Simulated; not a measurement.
Take a crystal in which Ga has been replaced by Tl on all its sites, with the cell rescaled by a rough guess (in some cases also distorted within its space group) and nothing relaxed:

```xyz
4
Lattice="3.4074 0.0000 0.0000 0.0000 5.2325 0.0000 0.0000 0.0000 5.0879" Properties=species:S:1:pos:R:3 pbc="T T T"
Mg    1.7037    0.0000    2.1355
Mg    0.0000    2.6162    2.9524
Tl    0.0000    0.0000    4.7321
Tl    1.7037    2.6162    0.3558
```

The calculation used DFT PBE, scalar-relativistic, plane waves, PAW.

Plane waves to 420 eV, a k mesh through Γ of 12×8×8 on the computed 4-atom cell and Gaussian smearing (0.10 eV); no spin polarisation.

Will this cell want to expand or contract, and how hard?

The pressure is 6.4 GPa (positive in compression), so the cell would expand.

Is it a metal on this mesh?

Yes, a band crosses the Fermi level.

What is its energy against the elements in their standard states?

+0.065 eV/atom at this unrelaxed geometry, with the elements in the same functional.

Spin-orbit coupling is left out, which matters for the bands of heavy elements.

Timing: 3 timed runs behind this (inputs of 2 to 4 atoms) took 5.3 to 14 s of wall time each, on one thread (processor not recorded). Among them: PBE single point, 14 s. The program was a development build.
